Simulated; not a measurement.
# RbCdF$_{3}$ at several levels of theory

One geometry, relaxed with PBE, and single points on it; plane waves with PAW potentials, scalar-relativistic unless the row names spin-orbit coupling. No spin polarisation. Meshes are on the primitive cell of 5 atoms. Gaps are the least over mesh and band path; pressure is positive in compression. Smearing is Gaussian, 0.02 eV.

```yaml
crystal:
  lattice:
    - [4.49290, 0.00000, 0.00000]
    - [0.00000, 4.49290, 0.00000]
    - [0.00000, 0.00000, 4.49290]
  atoms:
    - { symbol: Rb, position: [0.00000, 0.00000, 0.00000] }
    - { symbol: Cd, position: [0.50000, 0.50000, 0.50000] }
    - { symbol: F, position: [0.00000, 0.50000, 0.50000] }
    - { symbol: F, position: [0.50000, 0.00000, 0.50000] }
    - { symbol: F, position: [0.50000, 0.50000, 0.00000] }
```

```
level cutoff (eV) k mesh gap (eV) pressure (GPa) rough cost with bands (core-min)
  PBE          420   6×6×6      3.16             0.0                               0.7
```

Q: What do r2SCAN, PBE with spin-orbit coupling, LDA give on the same cell?

A:
```json
{"level": "r2SCAN", "cutoff (eV)": "500", "k mesh": "6×6×6", "gap (eV)": "3.89", "pressure (GPa)": "-3.0", "rough cost with bands (core-min)": "1"}
{"level": "PBE with spin-orbit coupling", "cutoff (eV)": "420", "k mesh": "6×6×6", "gap (eV)": "3.15", "pressure (GPa)": "0.0", "rough cost with bands (core-min)": "1.4"}
{"level": "LDA", "cutoff (eV)": "420", "k mesh": "6×6×6", "gap (eV)": "2.85", "pressure (GPa)": "-6.4", "rough cost with bands (core-min)": "0.7"}
```

Symmetry holds off the tilts and polar distortions that many cubic perovskites undergo.

Hardware used for the timed runs behind this: one thread of Arm Neoverse V1. The hosts were shared, and the program was a development build.
